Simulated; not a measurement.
The following input was run with an electronic-structure code.

```yaml
crystal:
  lattice:
    - [3.8417168266, 0.0, 0.0]
    - [0.0, 5.433008039, 0.0]
    - [0.0, 0.0, 30.831352575]
  atoms:
    - { symbol: Si, position: [0.4937602561, -0.0563570012, 0.2647249198] }
    - { symbol: Si, position: [-0.0062439939, 0.7473253303, 0.2390555787] }
    - { symbol: Si, position: [-0.0063135097, 0.5334852666, 0.3059879258] }
    - { symbol: Si, position: [0.4936875173, 0.2858765272, 0.3090388315] }
    - { symbol: Si, position: [0.4936907201, 0.0246907366, 0.3704542014] }
    - { symbol: Si, position: [-0.0063110308, 0.7753894412, 0.3697997751] }
    - { symbol: Si, position: [-0.006309393, 0.5252066757, 0.4323186786] }
    - { symbol: Si, position: [0.4936911025, 0.2791437543, 0.4324134391] }
    - { symbol: Si, position: [0.493596138, 0.0267387726, 0.4937069432] }
    - { symbol: Si, position: [-0.0064163946, 0.7827334895, 0.4935144436] }
basis:
  ecutwfc: 420
kpoints:
  mp_grid: { grid: [9, 7, 1] }
hamiltonian:
  xc: pbesol
scf:
  occupations: { method: gaussian, width: 0.1 }
output:
  forces: true
  stress: true
  eigenvalues: true
  write_density: true
  write_potential: true
  elf: true
  volumetric_format: npy
efield:
  axis: 3
  dipole_correction: true
  ramp_width: 0.04
```

Run as
```bash
dft run input.yaml --threads 4 --pin off --max-ram 10240MiB --backend cpu --events-out ev --progress --plain --runs-dir out
```

Theory: DFT PBEsol, scalar-relativistic, plane waves, PAW.

Part of what the program printed, abridged:

```
Pseudopotentials: kind: paw
Pseudopotential: Si, paw, valence charge 4, recommended cutoff 420 eV (normal)
Functional definition: PBEsol
Crystal: 10 atoms, lattice volume = 643.514 Å³
Basis set: ecut = 420 eV, 12565 PW (Γ), exchange–correlation on 54×80×432 points (8 copies of the dense FFT grid, shifted against one another)
Bands: 30, of which v1, the nominal top of the filled ones, is band 20 counted from 1 (19 counted from 0)
Symmetry: 1 space group operations
Space group: P1 (ITA 1), of the structure as read, at distance tolerance 8.6e-5 Å
k-points: 32 of 63 (time reversal used)
Initial density: superposition of atomic densities (neutral atoms: chi_scale 0, normalization atom), corrected by the library's trained network
Initial wavefunctions: pseudopotential atomic-orbital guess
Functional: x = pbesol(κ = 0.804, μ = 0.12345679), c = pbesol(β = 0.046)
SCF iter   1: F=—  HF=-6210.436426 eV  |F-HF|=—  |Δ(HF+E_count)|=         —  Δρ=3.20e-3  dr2=8.90e-1  ethr=1.77e-3  p=-0.018 e·Å  D=-5.10e-3 V/Å  ΔV_dip=0.16 eV  dr2_dipole=3.01e-1  V_vac-E_F(+/−)=4.89/4.73 eV  ⟨swp⟩=11.6  Hψ=7240  notcnv=0
efield: sawtooth ramp at fractional position 0.8464 (placed from the atoms, in the widest stretch of the axis that holds none; the zero of the levels goes with the place), width 0.0400; the density the first Hamiltonian is built on has a dipole p = -0.018 e·Å; the dipole correction subtracts the counter field D = -5.10e-3 V/Å, which shifts the + side's vacuum level by +0.16 eV against the − side's; the planar-averaged density in the ramp window peaks in size at 1.1e-7 e/Å³
SCF iter   2: F=—  HF=-6210.398636 eV  |F-HF|=—  |Δ(HF+E_count)|=   3.78e-2  Δρ=1.24e-3  dr2=7.31e-2  ethr=1.77e-3  p=-0.002 e·Å  D=-5.92e-4 V/Å  ΔV_dip=0.02 eV  dr2_dipole=2.00e-2  V_vac-E_F(+/−)=4.88/4.86 eV  ⟨swp⟩=1.0  Hψ=1216  notcnv=0  defer=1
SCF iter   3: F=—  HF=-6210.397301 eV  |F-HF|=—  |Δ(HF+E_count)|=   1.34e-3  Δρ=7.65e-4  dr2=2.12e-2  ethr=1.83e-4  p=0.006 e·Å  D=1.64e-3 V/Å  ΔV_dip=-0.05 eV  dr2_dipole=3.41e-3  V_vac-E_F(+/−)=4.88/4.93 eV  ⟨swp⟩=2.7  Hψ=1392  notcnv=0  defer=33
SCF iter   4: F=—  HF=-6210.395339 eV  |F-HF|=—  |Δ(HF+E_count)|=   1.96e-3  Δρ=2.88e-4  dr2=2.61e-3  ethr=5.29e-5  p=0.006 e·Å  D=1.66e-3 V/Å  ΔV_dip=-0.05 eV  dr2_dipole=1.90e-4  V_vac-E_F(+/−)=4.87/4.92 eV  ⟨swp⟩=2.7  Hψ=1363  notcnv=0  defer=33
SCF iter   5: F=—  HF=-6210.395026 eV  |F-HF|=—  |Δ(HF+E_count)|=   3.13e-4  Δρ=1.30e-4  dr2=5.17e-4  ethr=6.51e-6  p=0.007 e·Å  D=2.05e-3 V/Å  ΔV_dip=-0.06 eV  dr2_dipole=2.03e-5  V_vac-E_F(+/−)=4.86/4.92 eV  ⟨swp⟩=2.6  Hψ=1396  notcnv=0  defer=33
SCF iter   6: F=—  HF=-6210.394974 eV  |F-HF|=—  |Δ(HF+E_count)|=   5.16e-5  Δρ=4.74e-5  dr2=5.66e-5  ethr=1.29e-6  p=0.007 e·Å  D=2.08e-3 V/Å  ΔV_dip=-0.06 eV  dr2_dipole=3.28e-6  V_vac-E_F(+/−)=4.86/4.92 eV  ⟨swp⟩=2.4  Hψ=1388  notcnv=0  defer=33
SCF iter   7: F=—  HF=-6210.394923 eV  |F-HF|=—  |Δ(HF+E_count)|=   5.10e-5  Δρ=1.59e-5  dr2=6.10e-6  ethr=1.42e-7  p=0.008 e·Å  D=2.14e-3 V/Å  ΔV_dip=-0.07 eV  dr2_dipole=1.33e-8  V_vac-E_F(+/−)=4.86/4.92 eV  ⟨swp⟩=2.7  Hψ=1522  notcnv=0  defer=33
SCF iter   8: F=—  HF=-6210.394924 eV  |F-HF|=—  |Δ(HF+E_count)|=   5.80e-7  Δρ=5.97e-6  dr2=6.08e-7  ethr=1.53e-8  p=0.008 e·Å  D=2.16e-3 V/Å  ΔV_dip=-0.07 eV  dr2_dipole=1.48e-8  V_vac-E_F(+/−)=4.86/4.92 eV  ⟨swp⟩=2.3  Hψ=1389  notcnv=0  defer=33
SCF iter   9: F=—  HF=-6210.394924 eV  |F-HF|=—  |Δ(HF+E_count)|=   3.29e-7  Δρ=2.16e-6  dr2=1.02e-7  ethr=2.50e-10  p=0.008 e·Å  D=2.17e-3 V/Å  ΔV_dip=-0.07 eV  dr2_dipole=1.27e-8  V_vac-E_F(+/−)=4.86/4.92 eV  ⟨swp⟩=22.7  Hψ=9717  notcnv=0
SCF iter  10: F=-6210.394924 eV  HF=-6210.394924 eV  |F-HF|=7.05e-9  |Δ(HF+E_count)|=   4.55e-8  Δρ=8.35e-7  dr2=1.65e-8  ethr=2.50e-10  p=0.008 e·Å  D=2.17e-3 V/Å  ΔV_dip=-0.07 eV  dr2_dipole=4.72e-11  V_vac-E_F(+/−)=4.86/4.92 eV  ⟨swp⟩=10.2  Hψ=6373  notcnv=0
SCF 1 converged in 10 iterations: F = -6210.394924 eV  dr2 = 1.65e-8
WARN: The output density's exchange-correlation potential varies sharply where the density is thin. Do not read a vacuum level from v_tot or v_xc, or from such a field of the output density. On a cell that repeats whose density bears no net charge and no dipole along the vacuum's axis use v_es (v_loc + v_h of the components); under efield.dipole_correction with no amplitude use v_es + v_field, which holds any external_charges[].barrier, or the levels of the report's work_function block, which leave it out; under a non-zero efield.amplitude the vacuum is tilted and has no level; on a cell that repeats and bears such a dipole with no correction it is tilted too, and efield.dipole_correction wi ...
SCF converged after 10 iterations
Free energy (F): -6210.394924 eV
Harris-Foulkes:  -6210.394924 eV  (|F-HF|=7.05e-9)
Internal energy: -6210.359954 eV  (E = F + TS)
E sigma→0 (E₀):  -6210.377439 eV
Entropy (-TS):   -0.034970 eV (-3.497 meV/atom)
Fermi energy:    -1.448341 eV
Dipole field:    D = 0.002178 V/Å  (p = 0.007746 e·Å, saw-weighted, corrected)
Work function:   Φ+ = 4.8559 eV   Φ− = 4.9231 eV
Levels:          The Fermi level and band energies are counted from a zero that moves with the ramp; work functions are not
--- Per-component energies (eV) ---
  E_band       = -251.547012
  E_kinetic    = 394.784465
  E_local      = -17514.491992  (includes V_loc(G=0)·N_el)
  E_nonlocal   = 260.913159
  E_hartree    = 8546.047190
  E_xc         = -542.117411
  E_vxc        = -461.805860  (∫ρ·V_xc dr)
  E_paw        = -4987.726781  (= ΣΔE_a)
  E_vpaw       = -23.017714  (= ΣTr[D̂ρ^β])
  E_aug_tail   = 0.000063  (compensation charges beyond the density's cutoff)
  E_efield     = 0.000008  (sawtooth field / dipole correction)
  E_vefield    = -0.012662  (∫n·V_field dr)
  E_ewald      = 7631.915738
  E_core_change = 0.315607  (= ΣΔE_core)
  E_smearing   = -0.034970  (= −TS)
--- Forces (eV/Å), atoms counted from 1 ---
  atom   1  Si    -0.00011816    -0.02856320    -0.03865134
  atom   2  Si    -0.00002721     0.01893514     0.04437890
  atom   3  Si    -0.00005489    -0.00036232    -0.08353162
  atom   4  Si     0.00009205     0.00664587     0.04974427
  atom   5  Si    -0.00010108    -0.10033648    -0.05112166
  atom   6  Si     0.00007575     0.05790437     0.07235831
  atom   7  Si    -0.00007265     0.06130228     0.14986133
  atom   8  Si    -0.00007347    -0.00698438     0.25932893
  atom   9  Si    -0.00032170    -0.50378549    -0.10961974
  atom  10  Si     0.00060108     0.49521239    -0.29272919
--- Stress (GPa, compression-positive) ---
       -0.393605      -0.000028       0.000301
       -0.000028      -0.120693       0.017794
        0.000301       0.017794      -0.181672
  P = ⅓ Tr σ = -0.2320 GPa (-2.320 kbar)
--- Band table (eV; the first three rows and the last of 32) ---
  k-point 0: bands = ["-13.2897", "-12.4575", "-11.1300", "-9.9166", "-9.3981", "-9.0242", "-8.0274", "-6.3776", "-5.5366", "-5.1771", "-4.3038", "-4.2381", "-3.9680", "-3.6256", "-3.5489", "-2.6874", "-2.1094", "-1.9271", "-1.5953", "-1.3826", "-0.9711", "-0.5563", "-0.1486", "0.2706", "0.9182", "1.2389", "1.3419", "1.4863", "1.6782", "1.8958"]
  k-point 1: bands = ["-13.2016", "-12.3785", "-11.0997", "-10.2451", "-10.1098", "-8.1585", "-7.9704", "-6.6937", "-5.4039", "-4.7848", "-4.6396", "-4.1609", "-3.8222", "-3.5633", "-3.2847", "-2.6730", "-2.1355", "-2.0327", "-1.8534", "-1.5655", "-0.8958", "-0.5429", "-0.1023", "0.3567", "0.8665", "1.0064", "1.2215", "1.5848", "1.6510", "2.1852"]
  k-point 2: bands = ["-12.9391", "-12.1483", "-11.1756", "-10.9563", "-10.6217", "-7.8359", "-7.4549", "-6.8707", "-5.5222", "-4.6318", "-4.2294", "-3.9332", "-3.5448", "-3.3857", "-3.0859", "-2.6590", "-2.4019", "-2.2813", "-2.2174", "-1.5497", "-1.0991", "-0.6367", "0.0198", "0.4597", "0.7203", "0.8803", "1.1226", "1.7052", "2.0898", "2.1448"]
  k-point 31: bands = ["-11.5645", "-10.7834", "-10.6928", "-9.9019", "-9.3644", "-8.4783", "-8.1672", "-7.8485", "-7.2616", "-6.9279", "-5.3033", "-5.0475", "-4.5999", "-4.3849", "-4.3351", "-3.9924", "-3.4646", "-3.3471", "-2.3428", "-1.7875", "-1.6692", "-1.2944", "-0.2084", "0.2682", "0.4344", "0.7822", "1.3830", "1.8522", "2.1268", "2.3634"]
```

The calculation finished and met its thresholds.

The run took 23 s on 4 threads of Arm Neoverse V2 (shared host), peak memory 1.2 GiB.